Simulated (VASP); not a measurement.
## TmH2: single point with PBE

TmH2:

```
Tm H
1.0
     0.00000    2.54500    2.54500
     2.54500    0.00000    2.54500
     2.54500    2.54500    0.00000
Tm H
1 2
Direct
  0.00000 0.00000 0.00000
  0.25000 0.25000 0.25000
  0.75000 0.75000 0.75000
```

```json
{"Program": "VASP 6.6.1", "Task": "single point", "Functional": "PBE", "Potentials or basis": "VASP PAW PBE potentials, release 64 (Tm, H)", "Cutoff": "520 eV", "k mesh": "8 × 8 × 8", "Occupations": "fermi-dirac, width 0.05 eV", "Spin": "non-collinear spin, typed start, spin-orbit coupling", "Starting moments": "[[0.808, 0.808, 0.808], [0.0, 0.0, 0.0], [0.0, 0.0, 0.0]] μB", "Dipole correction": "no", "Further INCAR settings": "ALGO = Normal; EDIFF = 1e-06; NBANDS = 38"}
```

```json
{
 "Pressure": "5.5 GPa",
 "Net moment": "1.22 μB per cell",
 "Valence electrons inside the program's atomic spheres": "Tm 21.17; H 0.58"
}
```

Stress tensor (GPa, compression positive):
```
5.54 0.06 0.06
0.06 5.54 0.06
0.06 0.06 5.54
```

Moments on the atoms (μB; x, y, z):
```
Tm  0.71 0.71 0.71
H   0.00 0.00 0.00
H   0.00 0.00 0.00
```

Wall time 11 min on 1 thread of Intel(R) Xeon(R) Platinum 8559C (Emerald Rapids) (shared host), peak memory 0.39 GiB.

Caveat: the magnetic or orbital state may not be the lowest. The state reached can hang on the start; a lower one may exist.
